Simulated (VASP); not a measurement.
# Density of states: which k mesh is enough?

VASP 6.6.1, density of states. Wanted: density of states by 0.5 eV bins within 20 %.

For each material the setting was tightened step by step while the others stayed fixed. A value counts as enough if it and every tighter one keep the quantity within half of the tolerance of the tightest run.

| Material | Functional | k mesh (largest spacing, 1/Å) |
|---|---|---|
| PbS (Cmcm) | RPBE | 11 × 11 × 10 (0.15) |
| BAs (F-43m) | PBE | 13 × 13 × 13 (0.18) |
| NaCl (Pm-3m) | MS2 | 9 × 9 × 9 (0.20) |
| SiC (P6_3mc) | revPBE | 11 × 11 × 6 (0.21) |
| WS₂ (R3m) | AM05 | 11 × 11 × 11 (0.21) |
| BeS (F-43m) | SCAN | 9 × 9 × 9 (0.25) |
| MoTe₂ (P6_3/mmc) | PBE | 8 × 8 × 2 (0.26) |
| TiO₂ (P4_2/mnm) | PBEsol | 5 × 5 × 8 (0.27) |

The spacing is the largest over the three reciprocal axes, with the factor 2π.

Run times: 8 timed runs behind this (inputs of 2 to 6 atoms) took 5.2 to 47 min of wall time each (median 18 min), on 1 to 8 MPI ranks of various Intel Xeon processors. The hosts were shared with other jobs, which can slow a run.
